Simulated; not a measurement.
Runs of the program on TaRu. It takes space group P4/mmm (No. 123, tetragonal). The conventional cell has a = 3.053 Å, b = 3.053 Å, c = 3.389 Å, α = 90.00°, β = 90.00°, γ = 90.00°. Ta (site symmetry 4/mmm) is surrounded by 8 Ru at 2.74 Å and 4 Ta at 3.05 Å. Around Ru (site symmetry 4/mmm) lie 8 Ta at 2.74 Å and 4 Ru at 3.05 Å.

```csv
task,level,cutoff (eV),pressure (GPa),V0 of scaled cells (Å³/atom),B0 (GPa)
equation of state,LDA,-,-,15.18,287
band structure,PBE,275,(a),-,-
band structure,PBEsol,274,(c),-,-
equation of state,r2SCAN,-,-,15.73,268
equation of state,PBEsol,-,-,(b),272
```

Alike in all rows: potentials or basis all-electron LAPW, scalar-relativistic; no spin polarisation; cell as given; k mesh 9 × 9 × 8; smearing fermi-dirac 0.05 eV; basis error allowed 0.001 eV/atom.

Estimate the missing entries.

(a) 3.4; (b) 15.50; (c) -5.0.

Caveats: the cell was scaled at fixed shape and fractional positions, which overstates the stiffness of a crystal with free parameters, most of all of layers and chains (some runs).

Cost: 5 timed runs behind this (inputs of 2 atoms) took 44 s to 4.4 min of wall time each (median 4.1 min), on one thread of AMD EPYC 7R43 (Zen 3). The hosts were shared with other jobs. The program was a development build.
